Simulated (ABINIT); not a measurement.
TiP: single point with AM05

The system is TiP.

```
CELL_PARAMETERS angstrom
4.23391 0.00000 0.00000
-2.11696 3.66667 0.00000
0.00000 0.00000 4.87092
ATOMIC_POSITIONS crystal
Ti 0.33333 0.66667 0.25000
Ti 0.66667 0.33333 0.75000
P 0.66667 0.33333 0.25000
P 0.33333 0.66667 0.75000
```

The cell comes from a database or a generator and needn't be the stable form of this composition.

```
Program             : ABINIT 10.8.3 (patched build)
Task                : single point
Functional          : AM05
Potentials or basis : PseudoDojo NC SR PBEsol v0.4.1 standard
Cutoff              : 1143 eV
k mesh              : 5 × 5 × 4
Occupations         : fermi-dirac, width 0.05 eV
Spin                : no spin polarisation
```

```json
{"Pressure": "-3.6 GPa", "Band gap on the k mesh": "none (metal or under the smearing width)", "Valence electrons inside the program's atomic spheres": "Ti 9.55; P 2.87"}
```

Stress tensor (GPa, compression positive):
```
-3.46  0.00  0.00
 0.00 -3.46  0.00
 0.00  0.00 -4.01
```

Levels at points of the mesh, in eV from the Fermi level:
| k point | band 15 | band 16 | band 17 | band 18 | band 19 | band 20 |
| --- | --- | --- | --- | --- | --- | --- |
| (0.00, 0.00, 0.00) | -2.86 | -0.60 | -0.60 | -0.04 | 0.59 | 1.31 |
| (0.00, 0.00, 0.50) | -3.48 | -3.48 | 1.09 | 1.09 | 1.09 | 1.09 |

It took 3.2 min on 1 thread of Arm Neoverse V2 (shared host), peak memory 0.12 GiB.

Caveat: the potentials were made for another functional, which shifts forces and pressure.
